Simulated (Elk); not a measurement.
Runs of Elk 11.2.3 (patched build) on ScF3. Symmetry: Pm-3m, No. 221, cubic system. Conventional cell: a = 4.012 Å, b = 4.012 Å, c = 4.012 Å, α = 90.00°, β = 90.00°, γ = 90.00°. Sc (site symmetry m-3m) has 6 F at 2.01 Å as nearest neighbours. F (site symmetry 4/mmm) is surrounded by 2 Sc at 2.01 Å. 

| task | level | potentials or basis | muffin-tin radii | gmaxvr | lmaxapw | nxlo | lorbcnd | rgkmax | gap on the mesh (eV) | V0 of scaled cells (Å³/atom) | B0 (GPa) |
| --- | --- | --- | --- | --- | --- | --- | --- | --- | --- | --- | --- |
| equation of state | LDA | APW+lo converged | F 1.61, Sc 1.93 bohr | 20 | 10 | 2 | yes | 10 | - | (a) | 108 |
| band structure | PBEsol | APW+lo | F 1.6, Sc 1.93 bohr | 14 | 9 | - | - | 8 | (b) | - | - |
| single point | PBEsol | APW+lo converged | F 1.61, Sc 1.93 bohr | 20 | 10 | 2 | yes | 10 | 6.32 | - | - |
| equation of state | PBEsol | APW+lo converged | Sc 1.93, F 1.61 bohr | 20 | 10 | 2 | yes | 10 | - | 16.25 | 96 |
| band structure | PBEsol | APW+lo | F 1.64, Sc 1.97 bohr | 14 | 9 | - | - | 8 | 6.30 | - | - |

Alike in all rows: no spin polarisation; cell as given; k mesh 7 × 7 × 7; smearing fermi-dirac 0.05 eV.

**Question.** Estimate the missing entries.

**Answer.** (a) 15.69; (b) 6.31.

Caveats: an odd mesh through Γ misses points on the zone boundary, where band edges often lie (some runs).

Not every run made on this cell is shown here.

Wall times with 4 atoms in the input: PBEsol band structure (2 runs), 30 to 36 s each on 4 to 8 threads; PBEsol single point, 3.3 min on 8 threads; PBEsol equation of state, 12 min on 8 threads; LDA equation of state, 12 min on 4 threads. They ran on various AMD EPYC, Arm Neoverse and Intel Xeon processors. The times give a sense of scale, and aren't a controlled comparison. The hosts were shared with other jobs.
